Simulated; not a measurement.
Crystal: TiNCl.

```
CELL_PARAMETERS angstrom
3.25800 0.00000 0.00000
0.00000 3.93700 0.00000
0.00000 0.00000 7.80300
ATOMIC_POSITIONS crystal
Ti 0.50000 0.00000 0.90000
Ti 0.00000 0.50000 0.10000
Cl 0.00000 0.00000 0.67000
Cl 0.50000 0.50000 0.33000
N 0.00000 0.00000 0.05000
N 0.50000 0.50000 0.95000
```

| Property | Result |
| --- | --- |
| Program | unnamed code |
| Task | relaxation of cell and atoms |
| Functional | PBE |
| Potentials or basis | built-in PAW |
| Cutoff | 420 eV (not typed: the program's choice for these potentials) |
| k mesh | 8 × 7 × 4 |
| Occupations | fermi-dirac, width 0.05 eV |
| Spin | no spin polarisation |

At the start: volume 16.68 Å³/atom.

Problem. How do energy, volume and symmetry change on relaxing?

Solution. It ends after 18 steps and the volume is 19.23 Å³/atom (+15.3 %); space group Pmmn (No. 59, to 0.05 Å).

Step by step:
```
step  energy change (eV)  largest force (eV/Å)  volume (Å³)
   1              0.0000                0.5209       100.09
   2             -0.0477                0.1512       106.10
   3             -0.0510                0.1043       107.24
   4             -0.0521                0.0240       107.89
   5             -0.0521                0.0111       108.06
   6             -0.0521                0.0005       108.08
   7             -0.0693                0.0013       108.08
   8             -0.0710                0.0042       109.85
   9             -0.0701                0.0111       111.98
  10             -0.0698                0.0027       112.22
  11             -0.0695                0.0019       112.47
  12             -0.0762                0.0020       112.47
  13             -0.0758                0.0028       113.37
  14             -0.0747                0.0027       114.46
  15             -0.0772                0.0026       114.46
  16             -0.0769                0.0015       114.84
  17             -0.0763                0.0007       115.38
  18             -0.0773                0.0006       115.38
```

Final structure:
```yaml
crystal:
  lattice:
    - [3.27534, 0.00000, 0.00000]
    - [0.00000, 3.95658, 0.00000]
    - [0.00000, 0.00000, 8.90343]
  atoms:
    - { symbol: Ti, position: [0.50000, 0.00000, 0.91351] }
    - { symbol: Ti, position: [0.00000, 0.50000, 0.08649] }
    - { symbol: Cl, position: [0.00000, 0.00000, 0.70632] }
    - { symbol: Cl, position: [0.50000, 0.50000, 0.29368] }
    - { symbol: N, position: [0.00000, 0.00000, 0.04210] }
    - { symbol: N, position: [0.50000, 0.50000, 0.95790] }
```

Caveat: the volume moved by over 15 %; the plane-wave basis is chosen anew once the cell has moved, so the energies of steps on either side of that aren't comparable; this functional lacks dispersion, which binds the layers, so the pressure and a relaxed spacing across them are unreliable, and here the layers came unbound.

Time and hardware: the PBE cell relaxation behind this (6 atoms in its input) needed 6 min (wall time) on 2 threads of Intel Xeon at 2.5 GHz (Skylake/Cascade Lake), with a peak memory of 0.52 GiB. Command: `dft run input.yaml --threads 2 --pin off --max-ram 5632MiB --backend cpu --events-out ev --progress --plain --runs-dir out`. The host was shared with other jobs. The program was a development build.
